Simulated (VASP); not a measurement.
**TiAu under changes of volume**

One of the cells (17.370 Å³/atom); the others are scaled copies at fixed shape and fractional positions:

```
CELL_PARAMETERS angstrom
3.02305 0.00000 0.00000
-1.51153 2.61804 0.00000
0.00000 0.00000 4.38930
ATOMIC_POSITIONS crystal
Au 0.33333 0.66667 0.50000
Ti 0.00000 0.00000 0.00000
```

Measurements of this composition are mostly on another form, of space group No. 51.

| Item | Value |
| --- | --- |
| Program | VASP 6.6.1 |
| Functional | r2SCAN |
| Potentials or basis | VASP PAW PBE potentials, release 64 (Au, Ti_sv) |
| Cutoff | 520 eV |
| k mesh | 8 × 8 × 6 |
| Occupations | fermi-dirac, width 0.05 eV |
| Spin | no spin polarisation |

| volume (Å³/atom) | energy over the lowest point (meV/atom) | pressure (GPa) |
| --- | --- | --- |
| 16.675 | 13.22 | 6.2 |
| 17.022 | 3.20 | 2.9 |
| 17.370 | 0.00 | -0.1 |
| 17.717 | ? | ? |
| 18.064 | 11.14 | -5.0 |

**Question.** What does the run at 17.717 Å³/atom give?

**Answer.** Energy over the lowest point 2.86 meV/atom; pressure -2.7 GPa.

Worked out: A Birch-Murnaghan fit of order 2 (a polynomial in V^(-2/3)) to the other rows has its minimum at 17.38 Å³/atom with B0 = V·E''(V) = 140 GPa at fixed shape and positions, which overstates the stiffness. It gives 2.81 meV/atom at 17.717 Å³/atom, against the run's 2.86, and -dE/dV = -2.6 GPa, against -2.7.

Energies are extrapolated to zero smearing.

Caveats: the PAW data sets were made with another functional, which shifts forces and pressure a little.

Time and hardware: 5 timed runs behind this (r2SCAN equation of state; inputs of 2 atoms) took 87 s to 2.2 min of wall time each (median 2 min), on one MPI rank of AMD EPYC 9R14 (Zen 4). Launch command: `mpirun -np 1 vasp_std > vasp.out`. The hosts were shared with other jobs.
